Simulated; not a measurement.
A relaxation computed with an electronic-structure code, from input to last step.

```yaml
crystal:
  lattice:
    - [5.2641081691, 0.0, -0.0250324526]
    - [0.0, 5.2993843826, 0.0]
    - [-0.8922868852, 0.0, 5.3872502652]
  atoms:
    - { symbol: Zr, position: [0.2746769244, 0.0436597547, 0.2102921975] }
    - { symbol: Zr, position: [0.7253230756, 0.5436597547, 0.2897078025] }
    - { symbol: Zr, position: [0.7253230756, 0.9563402453, 0.7897078025] }
    - { symbol: Zr, position: [0.2746769244, 0.4563402453, 0.7102921975] }
    - { symbol: O, position: [0.4534083099, 0.7562693878, 0.4728080588] }
    - { symbol: O, position: [0.5465916901, 0.2562693878, 0.0271919412] }
    - { symbol: O, position: [0.5465916901, 0.2437306122, 0.5271919412] }
    - { symbol: O, position: [0.4534083099, 0.7437306122, 0.9728080588] }
    - { symbol: O, position: [0.0633451711, 0.3223189491, 0.3545679716] }
    - { symbol: O, position: [0.9366548289, 0.8223189491, 0.1454320284] }
    - { symbol: O, position: [0.9366548289, 0.6776810509, 0.6454320284] }
    - { symbol: O, position: [0.0633451711, 0.1776810509, 0.8545679716] }
basis:
  ecutwfc: 500
kpoints:
  mp_grid: { grid: [6, 6, 6] }
hamiltonian:
  xc: r2scan
scf:
  occupations: { method: gaussian, width: 0.02 }
output:
  forces: true
  stress: true
  eigenvalues: true
  write_density: true
  write_potential: true
  elf: true
  volumetric_format: npy
relax:
  adjacent_minimum: "off"
  f_tol: 0.01
  max_steps: 30
  cell: { stress_tol: 0.1, fix: [volume] }
```

```bash
dft run input.yaml --threads 4 --pin off --max-ram 10240MiB --backend cpu --events-out ev --progress --plain --runs-dir out
```

These are results of an electronic-structure code, DFT r2SCAN, scalar-relativistic, plane waves, PAW, not measurements.

The volume is held at 1.06 times that of the relaxed cell.

Of 7 frames 6 are shown, positions in Å and forces in eV/Å; the SCF threshold varies from step to step. Steps run on the plane waves of an earlier cell, with a Pulay correction in the pressure. The basis is chosen afresh for the last frame, the zero of the energies, and at times for earlier ones too; energy and pressure can step there, also at an unchanged geometry. Where two frames share a geometry here, they differ by under 2 meV/atom and 0.3 GPa.

```xyz
12
Lattice="5.2641 0.0000 -0.0250 0.0000 5.2994 0.0000 -0.8923 0.0000 5.3872" Properties=species:S:1:pos:R:3:forces:R:3 pbc="T T T" step=1 free_energy_over_end_meV_per_atom=1.20 pressure_GPa=-11.37
Zr    1.2583    0.2314    1.1260   -0.1440    0.0734   -0.0698
Zr    3.5597    2.8811    1.5426    0.1440    0.0734    0.0698
Zr    3.1135    5.0680    4.2362    0.1440   -0.0734    0.0698
Zr    0.8121    2.4183    3.8196   -0.1440   -0.0734   -0.0698
O     1.9649    4.0078    2.5358    0.1151    0.0204   -0.0532
O     2.8531    1.3581    0.1328   -0.1151    0.0204    0.0532
O     2.4069    1.2916    2.8264   -0.1151   -0.0204    0.0532
O     1.5188    3.9413    5.2294    0.1151   -0.0204   -0.0532
O     0.0171    1.7081    1.9086    0.0492    0.0157    0.0509
O     4.8009    4.3578    0.7600   -0.0492    0.0157   -0.0509
O     4.3547    3.5913    3.4537   -0.0492   -0.0157   -0.0509
O    -0.4291    0.9416    4.6022    0.0492   -0.0157    0.0509
12
Lattice="5.2729 0.0000 -0.0378 0.0000 5.2777 0.0000 -0.9068 0.0000 5.4026" Properties=species:S:1:pos:R:3:forces:R:3 pbc="T T T" step=2 free_energy_over_end_meV_per_atom=0.96 pressure_GPa=-10.75
Zr    1.2506    0.2280    1.1224    0.1110    0.0727    0.0272
Zr    3.5690    2.8668    1.5411   -0.1110    0.0727   -0.0272
Zr    3.1156    5.0497    4.2424   -0.1110   -0.0727   -0.0272
Zr    0.7972    2.4109    3.8237    0.1110   -0.0727    0.0272
O     1.9788    3.9923    2.5321   -0.0327    0.0082   -0.0843
O     2.8408    1.3534    0.1314    0.0327    0.0082    0.0843
O     2.3874    1.2855    2.8327    0.0327   -0.0082    0.0843
O     1.5254    3.9243    5.2333   -0.0327   -0.0082   -0.0843
O     0.0170    1.7000    1.9161   -0.0963    0.0322    0.0239
O     4.8025    4.3389    0.7474    0.0963    0.0322   -0.0239
O     4.3491    3.5777    3.4487    0.0963   -0.0322   -0.0239
O    -0.4363    0.9388    4.6174   -0.0963   -0.0322    0.0239
12
Lattice="5.2696 0.0000 -0.0331 0.0000 5.2905 0.0000 -0.9014 0.0000 5.3921" Properties=species:S:1:pos:R:3:forces:R:3 pbc="T T T" step=3 free_energy_over_end_meV_per_atom=0.50 pressure_GPa=-10.84
Zr    1.2526    0.2330    1.1229    0.0325    0.0604    0.0121
Zr    3.5663    2.8782    1.5400   -0.0325    0.0604   -0.0121
Zr    3.1156    5.0575    4.2361   -0.0325   -0.0604   -0.0121
Zr    0.8018    2.4123    3.8190    0.0325   -0.0604    0.0121
O     1.9762    4.0032    2.5259    0.0238   -0.0062   -0.0521
O     2.8427    1.3580    0.1371   -0.0238   -0.0062    0.0521
O     2.3920    1.2872    2.8331   -0.0238    0.0062    0.0521
O     1.5255    3.9325    5.2219    0.0238    0.0062   -0.0521
O     0.0149    1.7065    1.9133   -0.0158   -0.0040    0.0137
O     4.8040    4.3518    0.7496    0.0158   -0.0040   -0.0137
O     4.3533    3.5839    3.4457    0.0158    0.0040   -0.0137
O    -0.4359    0.9387    4.6094   -0.0158    0.0040    0.0137
12
Lattice="5.2673 0.0000 -0.0290 0.0000 5.2833 0.0000 -0.8969 0.0000 5.4010" Properties=species:S:1:pos:R:3:forces:R:3 pbc="T T T" step=4 free_energy_over_end_meV_per_atom=0.30 pressure_GPa=-10.67
Zr    1.2497    0.2319    1.1311    0.0466    0.0672   -0.0069
Zr    3.5692    2.8736    1.5404   -0.0466    0.0672    0.0069
Zr    3.1208    5.0514    4.2409   -0.0466   -0.0672    0.0069
Zr    0.8013    2.4097    3.8316    0.0466   -0.0672   -0.0069
O     1.9811    3.9963    2.5204    0.0282   -0.0110   -0.0374
O     2.8378    1.3547    0.1511   -0.0282   -0.0110    0.0374
O     2.3894    1.2870    2.8516   -0.0282    0.0110    0.0374
O     1.5326    3.9286    5.2209    0.0282    0.0110   -0.0374
O     0.0075    1.6890    1.9310   -0.0080    0.0048    0.0050
O     4.8114    4.3307    0.7405    0.0080    0.0048   -0.0050
O     4.3630    3.5943    3.4410    0.0080   -0.0048   -0.0050
O    -0.4410    0.9526    4.6315   -0.0080   -0.0048    0.0050
12
Lattice="5.2645 0.0000 -0.0338 0.0000 5.2870 0.0000 -0.9012 0.0000 5.4010" Properties=species:S:1:pos:R:3:forces:R:3 pbc="T T T" step=5 free_energy_over_end_meV_per_atom=0.06 pressure_GPa=-10.38
Zr    1.2495    0.2394    1.1323   -0.0602    0.0417    0.0010
Zr    3.5643    2.8829    1.5345    0.0602    0.0417   -0.0010
Zr    3.1137    5.0476    4.2350    0.0602   -0.0417   -0.0010
Zr    0.7989    2.4041    3.8328   -0.0602   -0.0417    0.0010
O     1.9843    3.9987    2.5047    0.0050    0.0106    0.0048
O     2.8295    1.3552    0.1620   -0.0050    0.0106   -0.0048
O     2.3789    1.2883    2.8625   -0.0050   -0.0106   -0.0048
O     1.5337    3.9318    5.2053    0.0050   -0.0106    0.0048
O    -0.0001    1.6859    1.9367    0.0135   -0.0068   -0.0059
O     4.8140    4.3294    0.7301   -0.0135   -0.0068    0.0059
O     4.3634    3.6011    3.4306   -0.0135    0.0068    0.0059
O    -0.4507    0.9576    4.6372    0.0135    0.0068   -0.0059
12
Lattice="5.2647 0.0000 -0.0369 0.0000 5.2886 0.0000 -0.9045 0.0000 5.3997" Properties=species:S:1:pos:R:3:forces:R:3 pbc="T T T" step=7 free_energy_over_end_meV_per_atom=0.00 pressure_GPa=-10.19
Zr    1.2471    0.2460    1.1336    0.0062   -0.0073    0.0009
Zr    3.5654    2.8903    1.5294   -0.0062   -0.0073   -0.0009
Zr    3.1131    5.0427    4.2292   -0.0062    0.0073   -0.0009
Zr    0.7948    2.3983    3.8334    0.0062    0.0073    0.0009
O     1.9858    4.0022    2.5006    0.0019    0.0002   -0.0015
O     2.8267    1.3579    0.1623   -0.0019    0.0002    0.0015
O     2.3744    1.2865    2.8622   -0.0019   -0.0002    0.0015
O     1.5335    3.9308    5.2004    0.0019   -0.0002   -0.0015
O    -0.0020    1.6876    1.9348   -0.0011    0.0027    0.0026
O     4.8144    4.3319    0.7281    0.0011    0.0027   -0.0026
O     4.3622    3.6010    3.4280    0.0011   -0.0027   -0.0026
O    -0.4542    0.9567    4.6347   -0.0011   -0.0027    0.0026
```

Time: 5.5 min on 4 threads of Intel(R) Xeon(R) Processor @ 2.50GHz (Skylake/Cascade Lake) (shared host), peak memory 1.3 GiB.